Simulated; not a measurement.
Cost of a DFT run on TiAl2O5

```yaml
crystal:
  lattice:
    - [1.796194325, -4.671664295, 0.0]
    - [1.796194325, 4.671664295, 0.0]
    - [0.0, 0.0, 9.666436]
  atoms:
    - { symbol: Ti, position: [0.31546259, 0.68453741, 0.25] }
    - { symbol: Ti, position: [0.68453741, 0.31546259, 0.75] }
    - { symbol: Al, position: [0.35944055, 0.64055945, 0.94419466] }
    - { symbol: Al, position: [0.64055945, 0.35944055, 0.05580534] }
    - { symbol: Al, position: [0.35944055, 0.64055945, 0.55580534] }
    - { symbol: Al, position: [0.64055945, 0.35944055, 0.44419466] }
    - { symbol: O, position: [0.18749833, 0.81250167, 0.06625613] }
    - { symbol: O, position: [0.81250167, 0.18749833, 0.93374387] }
    - { symbol: O, position: [0.81250167, 0.18749833, 0.56625613] }
    - { symbol: O, position: [0.18749833, 0.81250167, 0.43374387] }
    - { symbol: O, position: [0.45563447, 0.54436553, 0.11670872] }
    - { symbol: O, position: [0.54436553, 0.45563447, 0.88329128] }
    - { symbol: O, position: [0.73477262, 0.26522738, 0.25] }
    - { symbol: O, position: [0.26522738, 0.73477262, 0.75] }
    - { symbol: O, position: [0.45563447, 0.54436553, 0.38329128] }
    - { symbol: O, position: [0.54436553, 0.45563447, 0.61670872] }
kpoints:
  mp_grid: { grid: [6, 6, 2] }
scf:
  occupations: { method: fermi_dirac, width: 0.02 }
hamiltonian:
  xc: pbe
  pseudopotentials: { kind: paw }
output:
  forces: true
  stress: true
  populations: true
  efg:
    quadrupole_moments_barn: { Ti: 0.247, Al: 0.1466, O: -0.02558 }
    contact_densities: true
  write_density: true
  write_potential: true
  elf: true
  volumetric_format: npy
```

```sh
dft run input.yaml --threads 1 --pin off --max-ram 2560MiB --backend cpu --events-out ev --progress --plain --runs-dir out
```

It runs on 1 thread of AMD EPYC 7R43 64-Core Processor (Zen 3) (x86_64; 44 cores open to the job, memory cap 2.5 GiB, no GPU), a shared host with a load of 0.3 a core.

(1) How much time and memory should be set aside?

Answers

(1) About 22 s of wall time (22 s of CPU time) and 0.65 GiB. The run holds 96 valence electrons in 64 bands, about 3145 plane waves a k-point and 26 irreducible k-points, and took 9 SCF iterations. Times on a shared host vary by tens of per cent.
